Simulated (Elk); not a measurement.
**YN: computed DOS**

```xyz
4
Lattice="4.0399 0.0000 0.0000 -2.0199 3.4986 0.0000 0.0000 0.0000 4.9298" Properties=species:S:1:pos:R:3 pbc="T T T"
Y     0.0000    2.3324    3.6974
Y     2.0199    1.1662    1.2325
N     0.0000    2.3324    1.2325
N     2.0199    1.1662    3.6974
```

Structure from Materials Project entry mp-6913 (possibly hypothetical), not relaxed further.

Theory: DFT, TB-mBJ exchange potential with LDA correlation, all-electron APW+lo, Dirac cores, scalar-relativistic bands (Elk 11.2.3 with local patches).

Settings: a Γ-centred 7×7×5 k mesh, Fermi–Dirac smearing of 0.0272 eV, R·Kmax = 8 on the mean sphere radius, lmax = 10, no spin polarisation; no run of a second program bears this one out, and levels, gaps and moments can depend on Elk's basis and start.

Q: Which of the resolved shells contributes most in the top eV of the valence band?

A: N p, with 50 % of all states there; Y d follows with 8 %.

Q: Where is the centre of the filled Y d states between -14 eV and the top of the filled states?

A: -2.34 eV from the valence-band top.

Q: Tabulate the density of states.

A: States per eV and cell, averaged over 0.4 eV, from -2.9 to 3.8 eV, with energies (bin centres) from the valence-band top; empty bins are left out. The partial columns, the largest 5 alone, are parts inside the muffin-tin spheres by angular momentum, or the part between the spheres (interstitial), summed over atoms of an element.
| E (eV) | total | interstitial | N p | Y d | Y p | Y s |
| --- | --- | --- | --- | --- | --- | --- |
| -2.8 | 2.11 | 1.00 | 0.82 | 0.17 | 0.02 | 0.09 |
| -2.4 | 4.29 | 2.00 | 1.70 | 0.36 | 0.06 | 0.15 |
| -2.0 | 5.32 | 2.24 | 2.30 | 0.56 | 0.09 | 0.10 |
| -1.7 | 7.27 | 2.83 | 3.37 | 0.82 | 0.17 | 0.04 |
| -1.3 | 7.32 | 2.81 | 3.51 | 0.66 | 0.29 | 0.01 |
| -0.9 | 3.86 | 1.46 | 1.92 | 0.30 | 0.15 | 0.00 |
| -0.5 | 0.88 | 0.32 | 0.47 | 0.06 | 0.02 | 0.00 |
| -0.1 | 0.07 | 0.03 | 0.04 | 0.00 | 0.00 | 0.00 |
| 1.8 | 0.07 | 0.03 | 0.00 | 0.03 | 0.00 | 0.00 |
| 2.2 | 0.30 | 0.15 | 0.01 | 0.13 | 0.00 | 0.00 |
| 2.6 | 0.76 | 0.38 | 0.04 | 0.34 | 0.00 | 0.00 |
| 3.0 | 1.33 | 0.65 | 0.08 | 0.58 | 0.00 | 0.00 |
| 3.4 | 1.85 | 0.90 | 0.14 | 0.76 | 0.01 | 0.00 |
| 3.7 | 2.38 | 1.17 | 0.20 | 0.93 | 0.02 | 0.01 |

Timing: the Elk run behind this (4 atoms in its input) took 4.4 min of wall time on one thread of Arm Neoverse N1. Launch command: `OMP_NUM_THREADS=1 elk`. The host was shared with other jobs, which can slow a run.
